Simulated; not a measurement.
GaGeTe:

```
Te Ge Ga
1.0
     2.03608    1.17553   12.00491
    -2.03608    1.17553   12.00491
     0.00000   -2.35107   12.00491
Te Ge Ga
2 2 2
Direct
  0.88637 0.88637 0.88637
  0.11363 0.11363 0.11363
  0.67776 0.67776 0.67776
  0.32224 0.32224 0.32224
  0.74541 0.74541 0.74541
  0.25459 0.25459 0.25459
```

The cell is a database's computed one.

* Program: an electronic-structure code
* Task: relaxation of cell and atoms
* Functional: PBEsol
* Potentials or basis: built-in PAW
* Cutoff: 420 eV (not typed: the program's choice for these potentials)
* k mesh: 8 × 8 × 8
* Occupations: fermi-dirac, width 0.05 eV
* Spin: no spin polarisation

At the start: volume 28.73 Å³/atom.

Task: How do energy, volume and symmetry change on relaxing?

Result: It ends after 6 steps and the volume is 27.55 Å³/atom (-4.1 %); space group R-3m (No. 166, to 0.05 Å).

The path:
| step | energy change (eV) | largest force (eV/Å) | volume (Å³) |
| --- | --- | --- | --- |
| 1 | 0.0000 | 0.0280 | 172.40 |
| 2 | -0.0101 | 0.0820 | 166.54 |
| 3 | -0.0154 | 0.0486 | 165.49 |
| 4 | -0.0170 | 0.0105 | 165.12 |
| 5 | -0.0170 | 0.0007 | 165.32 |
| 6 | -0.0158 | 0.0007 | 165.32 |

Final structure:
```
Te Ge Ga
1.0
     2.02570    1.16954   11.63006
    -2.02570    1.16954   11.63006
     0.00000   -2.33908   11.63006
Te Ge Ga
2 2 2
Direct
  0.88255 0.88255 0.88255
  0.11745 0.11745 0.11745
  0.67810 0.67810 0.67810
  0.32190 0.32190 0.32190
  0.74781 0.74781 0.74781
  0.25219 0.25219 0.25219
```

Caveat: the plane-wave basis is chosen anew once the cell has moved, so the energies of steps on either side of that aren't comparable; the PAW data sets come from PBE, with cores solved anew for the run's functional, which leaves a small shift of forces and pressure.

Time and hardware: the PBEsol cell relaxation behind this (6 atoms in its input) took 40 s on 2 threads of Intel Xeon 6975P-C (Granite Rapids), with a peak memory of 0.82 GiB. The command was `dft run input.yaml --threads 2 --pin off --max-ram 5632MiB --backend cpu --events-out ev --progress --plain --runs-dir out`. The host was shared, and the program was a development build.
